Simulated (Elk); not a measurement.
## Density of states of Eu

```xyz
2
Lattice="1.9115 -3.3787 0.0000 1.9115 3.3787 0.0000 0.0000 0.0000 6.4195" Properties=species:S:1:pos:R:3 pbc="T T T"
Eu    1.9115   -2.3622    4.8146
Eu    1.9115    2.3622    1.6049
```

The cell is the one relaxed in the Materials Project (mp-1057315), not relaxed further here; entries there can be hypothetical.

Where the f shell is localised, expect the real compound to differ from this run without U.

Runs of this kind can end on a higher state of the open shell or of the magnetic order, so this needn't be the ground state of the method.

Spin–orbit coupling is left out, though it moves levels of the heavy atoms by tenths of an eV or more.

Theory: DFT, PBE, all-electron APW+lo, Dirac cores, scalar-relativistic bands (Elk 11.2.3 with local patches).

The runs use a Γ-centred 9×9×5 k mesh, Fermi–Dirac smearing of 0.0816 eV, R·Kmax = 8 on the mean sphere radius, lmax = 10, spin-polarised from start moments Eu1 up, Eu2 up, ending with a cell moment of 15.47 μB; no run of a second program bears this one out, and levels, gaps and moments can depend on Elk's basis and start.

States per eV and cell, averaged over 0.4 eV, from -4.4 to 3.9 eV, with energies (bin centres) from the Fermi level; empty bins are left out. The partial columns, the largest 4 alone, are parts inside the muffin-tin spheres by angular momentum, or the part between the spheres (interstitial), summed over atoms of an element and both spins.

| E (eV) | spin-up | spin-down | Eu f | interstitial | Eu d | Eu p |
| --- | --- | --- | --- | --- | --- | --- |
| -4.3 | 0.05 | 0.00 | 0.00 | 0.04 | 0.00 | 0.00 |
| -3.9 | 0.12 | 0.00 | 0.00 | 0.10 | 0.00 | 0.00 |
| -3.5 | 0.20 | 0.00 | 0.00 | 0.15 | 0.00 | 0.01 |
| -3.1 | 0.24 | 0.03 | 0.00 | 0.21 | 0.00 | 0.01 |
| -2.7 | 0.32 | 0.10 | 0.00 | 0.32 | 0.01 | 0.01 |
| -2.3 | 0.46 | 0.17 | 0.00 | 0.48 | 0.03 | 0.02 |
| -2.0 | 0.76 | 0.22 | 0.01 | 0.71 | 0.09 | 0.03 |
| -1.6 | 1.08 | 0.28 | 0.07 | 0.93 | 0.18 | 0.04 |
| -1.2 | 2.66 | 0.40 | 1.43 | 1.17 | 0.29 | 0.05 |
| -0.8 | 24.22 | 0.63 | 22.42 | 1.84 | 0.40 | 0.08 |
| -0.4 | 12.15 | 0.94 | 10.80 | 1.60 | 0.49 | 0.09 |
| 0.0 | 2.11 | 1.07 | 0.34 | 1.84 | 0.79 | 0.13 |
| 0.4 | 1.67 | 1.10 | 0.19 | 1.63 | 0.78 | 0.11 |
| 0.7 | 1.37 | 1.05 | 0.10 | 1.40 | 0.80 | 0.09 |
| 1.1 | 2.24 | 1.97 | 0.14 | 2.39 | 1.48 | 0.18 |
| 1.5 | 1.87 | 1.80 | 0.11 | 2.03 | 1.36 | 0.15 |
| 1.9 | 1.45 | 1.50 | 0.11 | 1.51 | 1.22 | 0.10 |
| 2.3 | 1.48 | 2.32 | 0.20 | 1.86 | 1.59 | 0.11 |
| 2.7 | 0.88 | 1.78 | 0.21 | 1.22 | 1.15 | 0.07 |
| 3.1 | 1.02 | 1.72 | 0.36 | 1.08 | 1.24 | 0.04 |
| 3.4 | 1.14 | 3.70 | 2.16 | 1.18 | 1.44 | 0.04 |
| 3.8 | 1.28 | 16.11 | 14.65 | 1.30 | 1.37 | 0.05 |

Q: Which of the resolved shells contributes most within 0.3 eV of the Fermi level?

A: Eu d, with 26 % of all states there; Eu f follows with 10 %.

Q: Where is the centre of the filled Eu f states between -15 eV and the top of the filled states?

A: -0.72 eV from the Fermi level.

Time and hardware: the Elk run behind this (2 atoms in its input) needed 4.6 min of wall time on one thread (processor not recorded).
